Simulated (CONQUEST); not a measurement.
**ZnSe (Stilleite) in CONQUEST: convergence with k mesh**

Input of the first run (k mesh 1 × 1 × 1); the others differ in this setting and in those tied to it:

Contents of Conquest_input:

```
IO.Title ZnSe
IO.Coordinates coords.dat
IO.FractionalAtomicCoords T
IO.Iprint 2
IO.Iprint_init 1
General.NumberOfSpecies 2
General.PseudopotentialType hamann
AtomMove.TypeOfRun static
AtomMove.FullStress T
Grid.GridCutoff 120
DM.SolutionMethod diagon
Diag.MPMesh T
Diag.GammaCentred T
Diag.MPMeshX 1
Diag.MPMeshY 1
Diag.MPMeshZ 1
Diag.kT 0.00183747
minE.SCTolerance 1e-6
SC.MaxIters 100
IO.AtomChargeOutput T
%block ChemicalSpeciesLabel
1 78.960 Se
2 65.390 Zn
%endblock
```

The input coords.dat:

```
    7.5732633803     0.0000000000     0.0000000000
    0.0000000000     7.5732633803     0.0000000000
    0.0000000000     0.0000000000    10.7102117839
4
  0.4770695000   0.0221815000   0.7679945000 1 T T T
  0.9770695000   0.5221815000   0.2679945000 1 T T T
  0.4980620000   0.4854350000   0.4951180000 2 T T T
  0.9980620000   0.9854350000   0.9951180000 2 T T T
```

Potentials or basis: PseudoDojo NC PBE, DZP, grid cutoff 120 Ha.

Run with:

```sh
$ OMP_NUM_THREADS=1 Conquest
```

The cell isn't the ideal one: atoms moved at random.

Hardware: 1 thread of Intel(R) Xeon(R) Platinum 8259CL CPU @ 2.50GHz (Skylake/Cascade Lake), with other jobs on the host.

Question: The values tried are 1 × 1 × 1, 2 × 2 × 1, 2 × 2 × 2, 3 × 3 × 2, 4 × 4 × 3, 5 × 5 × 4, 6 × 6 × 4, 7 × 7 × 5, 8 × 8 × 6, 10 × 10 × 7, loosest first. From which on does the energy stay within 1 meV/atom of the tightest run that finished?

Answer: From 7 × 7 × 5 on.

```
     k mesh  energy less the tightest run, at zero smearing (meV/atom)  pressure (GPa)  largest force (eV/Å)  gap on the mesh (eV)  SCF cycles  CPU time (s)  peak memory (GiB)
  1 × 1 × 1                                                    2612.67           24.23                     -                 0.878           7            47               0.59
  2 × 2 × 1                                                     276.94            7.38                 1.168                 1.229           6            45               0.59
  2 × 2 × 2                                                     266.56            7.50                 1.184                 1.221           6            50               0.59
  3 × 3 × 2                                                      48.01            5.79                 1.177                 1.286           6            52               0.59
  4 × 4 × 3                                                      11.49            5.50                 1.181                 1.300           6            57               0.59
  5 × 5 × 4                                                       3.13            5.43                 1.182                 1.304           6            72               0.59
  6 × 6 × 4                                                       1.02            5.41                 1.182                 1.306           6            87               0.59
  7 × 7 × 5                                                       0.33            5.41                 1.182                 1.306           6           100               0.59
  8 × 8 × 6                                                       0.10            5.41                 1.182                 1.307           6           140               0.59
10 × 10 × 7                                                       0.00            5.41                 1.182                 1.307           6           230               0.59
```

Against the tightest run, the pressure stays within 0.1 GPa from 4 × 4 × 3 on; the largest force stays within 0.005 eV/Å from 2 × 2 × 2 on; the gap on the mesh stays within 0.01 eV from 4 × 4 × 3 on. Meshes of other sizes hit other points, so gaps and Fermi surfaces needn't settle smoothly. The tightest run that finished is the yardstick and may itself not be fully converged.

Caveat, for the tightest run too: an odd mesh through Γ misses points on the zone boundary, where band edges often lie; the basis of atomic orbitals isn't converged, which shifts pressures, moduli and gaps.
